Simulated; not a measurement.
A first try at a calculation of the elastic constants of TiAg, space group P4/nmm, using the Python package of the program (0.2.0).

The script, `tiag.py`:
```python
import dft
import numpy as np

system = (
    dft.Lattice.from_parameters(2.90381, 2.90381, 8.1327, alpha=90, beta=90, gamma=90)
    .space_group(231, hermann_mauguin="P4/nmm", origin_choice=1)
    .atom("Ti", [0.0, 0.5, 0.88349])
    .atom("Ag", [0.0, 0.5, 0.37325])
)

model = (
    system.calculation()
    .functional("PBEsol")
    .basis(470)
    .occupations("fermi_dirac", width=150 * dft.meV)
    .kpoints(15, 15, 6)
)
res = model.elastic(dft.ElasticMode.CLAMPED_ION, amplitude=0.01).run()
elastic = res.elastic

print(np.array2string(np.round(elastic.c_gpa, 1) + 0.0, suppress_small=True))
print("Voigt stress of the unstrained cell (GPa, tension positive):", np.round(elastic.sigma0_gpa, 3) + 0.0)
print("smallest eigenvalue of C:", round(elastic.stability.min_eigenvalue_gpa, 1), "GPa; stable:", elastic.stability.stable)
if elastic.stability.min_eigenvalue_gpa > 0:
    for name, value in elastic.moduli.to_plain().items():
        print(f"{name:14s} {value:9.3f}")
```

```console
$ python tiag.py
Traceback (most recent call last):
  File "tiag.py", line 6, in <module>
    .space_group(231, hermann_mauguin="P4/nmm", origin_choice=1)
     ~~~~~~~~~~~^^^^^^^^^^^^^^^^^^^^^^^^^^^^^^^^^^^^^^^^^^^^^^^^
  ...
dft.errors.InputError: .space_group(231): the space groups are numbered 1 to 230, got 231  [crystal.space_group]
$ echo $?
1
```
(Library frames cut from the traceback.)

Why does it end like this?

The fault: space groups are numbered 1 to 230. Mended:

```diff
--- before
+++ after
@@ -5,3 +5,3 @@
     dft.Lattice.from_parameters(2.90381, 2.90381, 8.1327, alpha=90, beta=90, gamma=90)
-    .space_group(231, hermann_mauguin="P4/nmm", origin_choice=1)
+    .space_group(129, hermann_mauguin="P4/nmm", origin_choice=1)
     .atom("Ti", [0.0, 0.5, 0.88349])
```

With that change:

`python tiag.py` gives:
```text
[[172.9  49.4  90.7   0.    0.    0. ]
 [ 49.4 172.9  90.7   0.    0.    0. ]
 [ 91.6  91.6 145.5   0.    0.    0. ]
 [  0.    0.    0.   63.3   0.    0. ]
 [  0.    0.    0.    0.   63.3   0. ]
 [  0.    0.    0.    0.    0.   21.3]]
Voigt stress of the unstrained cell (GPa, tension positive): [3.758 3.758 2.885 0.    0.    0.   ]
smallest eigenvalue of C: 21.3 GPa; stable: True
k_voigt_gpa      106.104
k_reuss_gpa      105.797
k_hill_gpa       105.950
g_voigt_gpa       46.890
g_reuss_gpa       37.006
g_hill_gpa        41.948
youngs_gpa       111.172
poisson            0.325
```

The run is spin-unpolarised. The cell isn't relaxed first, so the values belong to this volume. A positive definite tensor excludes instabilities under uniform strain alone; phonons elsewhere in the zone can still be imaginary. The cell stands under -3.5 GPa at these settings. The cell stands under an uneven stress, so these stress-strain coefficients aren't symmetric, and eigenvalues smaller than that stress decide nothing. These are clamped-ion constants: where atoms have free coordinates under strain, the relaxed-ion ones can be far smaller or negative, so this tensor doesn't settle whether the crystal is stable. This cell is a computed structure, which may not be the phase found in nature. Shear constants of a metal converge slowly with the k-point mesh and can be wrong in sign on a coarse one; the constants belong to the cell that was strained. Timing: 11 min on 1 thread of Arm Neoverse V2, with other jobs on the host, peak memory 1.2 GiB.

(Lines on the test bed's own set-up are left out of the output.)
